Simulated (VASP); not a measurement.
Crystal: ZnNi.

```
Zn Ni
1.0
     2.75418    0.00000    0.00000
     0.00000    2.75418    0.00000
     0.00000    0.00000    3.21400
Zn Ni
1 1
Direct
  0.50000 0.50000 0.50000
  0.00000 0.00000 0.00000
```

- Program: VASP 6.6.1
- Task: single point
- Functional: PBE
- Potentials or basis: VASP PAW PBE potentials, release 64 (Zn, Ni)
- Cutoff: 900 eV
- k mesh: 20 × 20 × 17
- Occupations: gaussian, width 0.1 eV
- Spin: collinear spin, ferromagnetic start
- Starting moments: [0.0, 1.0] μB

On this cell: pressure -0.9 GPa; largest force under 0.003 eV/Å; net moment 0.00 μB per cell; band gap on the k mesh none (metal or under the smearing width).

The same run follows on a disturbed copy (grid = ENCUT=900 k=20x20x17 ISMEAR=0 SIGMA=0.1 PREC=Accurate EDIFF=1e-08 LREAL=False ADDGRID=False LASPH=True; atoms moved at random, drawn with an rms of 0.1 Å):

```xyz
2
Lattice="2.7542 0.0000 0.0000 0.0000 2.7542 0.0000 0.0000 0.0000 3.2140" Properties=species:S:1:pos:R:3 pbc="T T T"
Zn    1.2876    1.2923    1.5916
Ni    0.0664    0.0679   -0.0999
```

Task: What changes?

Result: The energy (extrapolated to zero smearing) moves by +76.9 meV/atom; pressure 2.6 GPa; largest force 1.401 eV/Å; net moment 0.00 μB per cell; band gap on the k mesh none (metal or under the smearing width).

Forces in eV/Å, atoms in the order of the input:
```
Zn   0.874  0.859 -0.679
Ni  -0.874 -0.859  0.679
```

Stress tensor (GPa, compression positive):
```
 1.26  2.31 -2.13
 2.31  1.32 -2.09
-2.13 -2.09  5.12
```

Timing: of two timed runs behind this (PBE single point; inputs of 2 atoms), the shorter took 7.8 min of wall time and the longer 46 min, on one MPI rank of Intel Xeon 6975P-C (Granite Rapids). Launch command: `mpirun -np 1 vasp_std > vasp.out`. The hosts were shared, so the times are rough.
